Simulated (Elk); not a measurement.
A series in volume per atom on Se

All-electron APW+lo DFT of a crystal at fixed atoms; charges and moments inside the muffin-tin spheres and between them, moments signed along the start. The results are calculated, by Elk 11.2.3 patched.

Cell of the first row (space group Pm-3m, No. 221):
```
Se
1.0
      2.7532     0.0000     0.0000
      0.0000     2.7532     0.0000
      0.0000     0.0000     2.7532
Se
1
Direct
  0.00000 0.00000 0.00000
```

Settings of every row: method all-electron APW+lo; functional PBE; relativity scalar; k mesh 10x10x10; filling fermi-dirac; smearing width 0.0816 eV; radius times cutoff 8; density cutoff 16 1/bohr; wave l max 10; potential l max 7; inner l max 3; radial mesh scale 2; empty states per atom 8; radial step 4; loop limit 120; point nuclei yes; added local orbitals none.

Atom:
```
element  start moment (sign of the seed field)  sphere radius (Å)
     Se                                      0               1.27
```

Limits: the cell comes from a prototype or a list of computed structures and needn't be the stable phase.

```
row  volume per atom (Å³)  interstitial charge (electrons)
  1                20.869                           1.6545
  2                21.313                           1.6742
  3                21.757                           1.6926
  4                21.979                           1.7013
  5                22.201                           1.7097
  6                22.423                           1.7179
  7                22.645                           1.7258
  8                23.089                                ?
  9                23.533                           1.7549
```

Question: what interstitial charge should row 8 give?

Worked fit of interstitial charge. Take t = volume per atom − 22, in Å³. The shown rows have t = -1.131, -0.687, -0.243, -0.021, 0.201, 0.423, 0.645, 1.533. Least squares give interstitial charge = 1.70207 + 0.038768 × t − 0.002834 × t² electrons; a straight line predicts inner rows, each left out in turn, worse (root mean square 0.0015 against 0.00011 electrons). The rows lie off it by -0.0001, 0.0001, 0.0001, 0.0000, 0.0000, -0.0001, -0.0001, 0.0001. The withheld row has t = 1.089, so the fit gives 1.70207 + 0.038768 × (1.089) − 0.002834 × (1.089)² = 1.7409 electrons.

The calculation gave 1.7408 electrons. The fit lies 0.0001 electrons (0.1 % of the column's range) above it, one unit of the last digit.

Cost: 9 timed runs behind this took 16 to 17 s of wall time each (median 16 s), on one thread of Arm Neoverse N1. Launch command: `OMP_NUM_THREADS=1 elk`. The hosts were shared, so the times are rough.
